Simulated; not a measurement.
The system is TaP.

```
CELL_PARAMETERS angstrom
-1.66250 1.66250 5.70070
1.66250 -1.66250 5.70070
1.66250 1.66250 -5.70070
ATOMIC_POSITIONS crystal
Ta 0.74958 0.74958 0.00000
Ta 0.49958 0.99958 0.50000
P 0.16642 0.16642 0.00000
P 0.91642 0.41642 0.50000
```

The cell is a database's computed one.

```yaml
Program: an electronic-structure code
Task: relaxation of cell and atoms
Functional: revPBE
Dispersion: D3(BJ)
Potentials_or_basis: built-in PAW
Cutoff: "420 eV (not typed: the program's choice for these potentials)"
k_mesh: 11 × 11 × 11
Occupations: fermi-dirac, width 0.05 eV
Spin: no spin polarisation
```

At the start: volume 15.76 Å³/atom.

Task: Where does the relaxation end?

Result: It ends after 6 steps and the volume is 15.15 Å³/atom (-3.8 %); space group I4_1md (No. 109, to 0.05 Å).

The path:
```csv
step,energy change (eV),largest force (eV/Å),volume (Å³)
1,0.0000,0.0138,63.02
2,-0.0236,0.0184,58.85
3,-0.0645,0.0053,60.71
4,-0.0648,0.0037,60.61
5,-0.0648,0.0028,60.60
6,-0.0641,0.0028,60.60
```

Final structure:
```xyz
4
Lattice="-1.6472 1.6472 5.5836 1.6472 -1.6472 5.5836 1.6472 1.6472 -5.5836" Properties=species:S:1:pos:R:3 pbc="T T T"
Ta    0.0000    0.0000    8.3665
Ta    1.6472    0.0000    5.5747
P     0.0000    0.0000    1.8627
P     0.0000    1.6472    4.6545
```

Caveat: the plane-wave basis is chosen anew once the cell has moved, so the energies of steps on either side of that aren't comparable; the PAW data sets come from PBE, with cores solved anew for the run's functional, which leaves a small shift of forces and pressure.

Time and hardware: the revPBE+D3(BJ) cell relaxation behind this (4 atoms in its input) took 25 s on 2 threads of Intel Xeon 6975P-C (Granite Rapids), with a peak memory of 0.56 GiB. Command: `dft run input.yaml --threads 2 --pin off --max-ram 5632MiB --backend cpu --events-out ev --progress --plain --runs-dir out`. The host was shared with other jobs. The program was a development build.
